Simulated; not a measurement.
## MnSe under changes of volume

One of the cells (24.642 Å³/atom); the others are scaled copies at fixed shape and fractional positions:

```
Se Mn
1.0
     0.00000    2.91000    2.91000
     2.91000    0.00000    2.91000
     2.91000    2.91000    0.00000
Se Mn
1 1
Direct
  0.75000 0.75000 0.75000
  0.00000 0.00000 0.00000
```

```yaml
Program: an electronic-structure code
Functional: PBEsol
Potentials_or_basis: all-electron LAPW, scalar-relativistic
Cutoff: 285 eV (chosen from the basis error)
Basis_error_allowed: 0.001 eV/atom
k_mesh: 8 × 8 × 8
Occupations: fermi-dirac, width 0.05 eV
Spin: collinear spin, ferromagnetic start
Starting_moments: "[0.0, 4.0] μB"
```

| volume (Å³/atom) | energy over the lowest point (meV/atom) | pressure (GPa) | moment (μB per cell) |
| --- | --- | --- | --- |
| 23.164 | ? | ? | ? |
| 23.656 | 4.63 | 1.5 | 4.79 |
| 24.149 | 0.86 | 0.7 | 4.84 |
| 24.642 | 0.00 | -0.3 | 4.87 |
| 25.135 | 2.23 | -1.2 | 4.90 |
| 25.628 | 6.75 | -1.9 | 4.94 |
| 26.121 | 13.22 | -2.6 | 4.97 |

What does the run at 23.164 Å³/atom give?

Energy over the lowest point 10.78 meV/atom; pressure 2.4 GPa; moment 4.71 μB per cell.

Worked out: A Birch-Murnaghan fit of order 3 (a polynomial in V^(-2/3)) to the other rows has its minimum at 24.50 Å³/atom with B0 = V·E''(V) = 47 GPa and B' = 6.5. It gives 12.27 meV/atom at 23.164 Å³/atom, against the run's 10.78, and -dE/dV = 3.1 GPa, against 2.4. A straight line through the other rows of the moment, of slope 0.0713 μB per Å³/atom, extrapolates to 4.76 μB, against the run's 4.71.

Energies are extrapolated to zero smearing.

Caveats: a cell with one magnetic atom can't hold antiferromagnetic order, which such compounds often take.

Time and hardware: 7 timed runs behind this (PBEsol single point; inputs of 2 atoms) needed 13 to 16 s of wall time each (median 14 s), on 2 threads of Intel Xeon Platinum 8488C (Sapphire Rapids). Launch command: `dft run input.yaml --threads 2 --pin off --max-ram 6144MiB --backend cpu --events-out ev --progress --plain --runs-dir out`. The hosts were shared with other jobs. The program was a development build.
